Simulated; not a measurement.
Task: a Berry-phase polarisation of BaMg2Sb2, space group P-3m1, with the program, Python API. Give the script and its output. Level of theory (first run): PBEsol, PAW, cutoff 476 eV, 6×6×4 k-points, fixed occupations.

```xyz
5
Lattice="4.7700 0.0000 0.0000 -2.3850 4.1309 0.0000 0.0000 0.0000 8.1000" Properties=species:S:1:pos:R:3 pbc="T T T"
Ba    0.0000    0.0000    0.0000
Mg    0.0000    2.7540    5.0601
Mg    2.3850    1.3770    3.0399
Sb    0.0000    2.7540    2.1708
Sb    2.3850    1.3770    5.9292
```

`bamg2sb2.py`:
```python
"""Change of polarisation in BaMg2Sb2 when one atom moves."""

from dataclasses import dataclass
import logging
import sys

import dft as az
from ase import Atoms
import numpy as np

logging.basicConfig(stream=sys.stdout, format="%(levelname)s %(message)s")
logger = logging.getLogger("calc")
logger.setLevel(logging.INFO)


@dataclass(frozen=True)
class Options:
    kmesh: tuple[int, ...] = (6, 6, 4)
    smearing: str = "fixed"


settings = Options()


def main() -> None:
    atoms = Atoms(
        ["Ba", "Mg", "Mg", "Sb", "Sb"],
        scaled_positions=[
            (0.0, 0.0, 0.0),
            (1 / 3, 2 / 3, 0.6247),
            (2 / 3, 1 / 3, 0.3753),
            (1 / 3, 2 / 3, 0.268),
            (2 / 3, 1 / 3, 0.732),
        ],
        cell=[
            (4.77, 0.0, 0.0),
            (-2.385, 4.130941, 0.0),
            (0.0, 0.0, 8.1),
        ],
        pbc=True,
    )
    structure = az.Crystal.from_ase(atoms)

    def polarisation(structure):
        return (
            structure.calculation()
            .basis(35 * az.Ry)
            .kpoints(*settings.kmesh)  # sampling of the Brillouin zone
            .pseudopotentials("paw")
            .functional(az.Functional.PBESOL)
            .occupations(settings.smearing)
            .polarization()
            .run()
            .polarization()
        )


    vectors = np.array(structure.lattice.vectors)
    shifted = structure.move(1, to=np.array(structure.sites[1].position) + 0.02 * np.linalg.inv(vectors)[2])
    before, after = polarisation(structure), polarisation(shifted)
    for label, p in (("as typed", before), ("shifted", after)):
        print(label, "reduced polarisation:", [round(axis.reduced, 4) for axis in p.axes], "modulo", p.modulus)
    # take the change on the nearest branch, then turn it into a dipole per cell
    change = np.array([b.reduced - a.reduced for a, b in zip(before.axes, after.axes)])
    change -= before.modulus * np.round(change / before.modulus)
    dipole = change @ vectors
    print("dipole change (e A):", np.round(dipole, 4) + 0.0)
    print("column of the Born charge of", structure.sites[1].symbol, "for a shift along z:", np.round(dipole / 0.02, 2) + 0.0)


if __name__ == "__main__":
    main()
```

```console
$ python bamg2sb2.py
as typed reduced polarisation: [25.0, 25.0, 25.0] modulo 1
shifted reduced polarisation: [25.0, 25.0, 25.0041] modulo 1
dipole change (e A): [0.     0.     0.0328]
column of the Born charge of Mg for a shift along z: [0.   0.   1.64]
```

Reading the output:
- The starting cell is as deposited in a crystallographic database; the results hold for this polymorph, which needn't be the stable one.
- Polarisation is defined up to a quantum, so only the change along a continuous path has meaning.
- Timing: 76 s on 1 thread of Arm Neoverse V2, with other jobs on the host, peak memory 0.7 GiB.
